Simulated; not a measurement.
Crystal: MnGe.

```xyz
8
Lattice="4.7250 0.0000 0.0000 0.0000 4.7250 0.0000 0.0000 0.0000 4.7250" Properties=species:S:1:pos:R:3 pbc="T T T"
Ge    0.7448    0.7448    0.7448
Ge    3.1073    1.6177    3.9802
Ge    3.9802    3.1073    1.6177
Ge    1.6177    3.9802    3.1073
Mn    4.0771    4.0771    4.0771
Mn    1.7146    3.0104    0.6479
Mn    0.6479    1.7146    3.0104
Mn    3.0104    0.6479    1.7146
```

The cell is a database's computed one.

Base run:

* Program: an electronic-structure code
* Functional: PBEsol
* Potentials or basis: built-in PAW
* Cutoff: 420 eV (not typed: the program's choice for these potentials)
* k mesh: 6 × 6 × 6
* Occupations: fermi-dirac, width 0.05 eV
* Spin: no spin polarisation

Its results: band gap on the k mesh none (metal or under the smearing width); pressure -12.6 GPa; largest force 0.349 eV/Å.

Problem. The run is repeated on the same cell with these changes: spin from no spin polarisation to collinear spin, random start. What comes out?

Solution. Band gap on the k mesh none (metal or under the smearing width); pressure -4.3 GPa; net moment -7.70 μB per cell; site moments Ge +0.09; Mn -2.00 μB; largest force 0.071 eV/Å.

Caveats: the PAW data sets come from PBE, with cores solved anew for the run's functional, which leaves a small shift of forces and pressure; the starting moments weren't kept (some runs).

Run times: of two timed runs behind this (PBEsol single point; inputs of 8 atoms), the shorter needed 5 s of wall time and the longer 3.9 min, on 4 threads of Arm Neoverse V1. Launch command: `dft run input.yaml --threads 4 --pin off --max-ram 11264MiB --backend cpu --events-out ev --progress --plain --runs-dir out`. The hosts were shared, so the times are rough. The program was a development build.
